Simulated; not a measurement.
Simulated. Plane-wave DFT: an element X is put into a periodic supercell of the crystal below and the atoms relax. X is one of the candidates, and is told by the neutral defect's formation energy over the elements (uncorrected), its moments where the run had spin, and its relaxed neighbours, eight at most.

```
cell
1.0
     3.6653   -2.1183    0.0066
     3.6653    2.1183    0.0066
    -0.0140    0.0000    6.6266
Al Gd Ge
2 1 2
Direct
  0.3332 0.3332 0.8561
  0.6668 0.6668 0.1439
  0.0000 0.0000 0.5000
  0.3333 0.3333 0.2432
  0.6667 0.6667 0.7568
```

| quantity | value |
| --- | --- |
| host atoms in supercell | 20 |
| functional | PBEsol |
| wave cutoff | 420 eV |
| k mesh | 3, 3, 3 |
| k shift | 0, 0, 0 mesh steps |
| gaussian smearing | 0.05 eV |
| start displacement | 0 angstrom |
| electrons started on | no chosen atoms |
| candidate elements | H, C, Na, P, Pb, Bi |
| found formation energy | 1.974 eV |
| found moment change of cell | -0.26 muB |
| found absolute moment of cell | 28.52 muB |
| found largest move from host sites | 0.239 angstrom |
| found added atom moment | 0.01 muB |

```csv
supercell vector,supercell times a (host cell vectors),supercell times b (host cell vectors),supercell times c (host cell vectors)
A,1,-1,1
B,1,-1,-1
C,0,2,0
```

```
change element  change kind  change place a (host cell vectors)  change place b (host cell vectors)  change place c (host cell vectors)
             X        on Al                              1.3332                             -0.6668                             -0.1439
```

| found neighbour element | found neighbour distance (angstrom) |
| --- | --- |
| Ge | 2.73 |
| Ge | 2.73 |
| Ge | 2.73 |
| Ge | 2.858 |

Which element is X?

Bi.

Caveats: Gd without a U keeps its half-filled shell, but its 4f levels lie too near the Fermi level; the atoms kept the symmetry of the start, so a distorted state could lie lower; open f or d shells may hold a state above the lowest; the supercell is small.

Wall times: PBEsol single point (20 atoms), 57 s; PBEsol cell relaxation (5 atoms), 1.7 min; PBEsol relaxation (20 atoms), 6.6 min. They ran on 8 threads of Arm Neoverse N1. Launch command: `dft run input.yaml --threads 8 --pin off --max-ram 14336MiB --backend cpu --events-out ev --progress --plain --runs-dir out`. Each time covers all that its run computed. The machines were shared, so the times are rough. The program was a development build.
